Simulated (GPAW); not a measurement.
ZrTiN2:

```
CELL_PARAMETERS angstrom
3.15874 0.00000 0.00000
0.00000 3.15874 0.00000
0.00000 0.00000 4.45966
ATOMIC_POSITIONS crystal
Zr 0.00000 0.00000 0.00000
Ti 0.50000 0.50000 0.50000
N 0.50000 0.50000 0.00000
N 0.00000 0.00000 0.50000
```

The cell comes from a database or a generator and needn't be the stable form of this composition.

Base run:

```yaml
Program: GPAW 26.7.0
Functional: LDA
Potentials_or_basis: the program's PAW data sets (release 1.2.1) made for this functional
Cutoff: 600 eV
Basis: pw
k_mesh: 7 × 7 × 5
Occupations: fermi-dirac, width 0.05 eV
Spin: no spin polarisation
```

Its results: pressure -23.5 GPa.

Q: The run is repeated on the same cell with these changes: cutoff from 600 eV to 800 eV. What comes out?

A: Pressure -17.1 GPa.

Caveats: the cutoff is short for stress and forces, so pressures can be off by a GPa or more (some runs); so large a pressure means that the cell lies far from this level's equilibrium, or that cutoff or potentials fall short (some runs).

Wall time of the runs with 4 atoms in the input: LDA single point, 27 s on one thread of AMD EPYC 7R43 (Zen 3); LDA band structure, 2.5 min on one thread of Arm Neoverse V1. The times give a sense of scale, and aren't a controlled comparison. The hosts were shared with other jobs, which can slow a run.
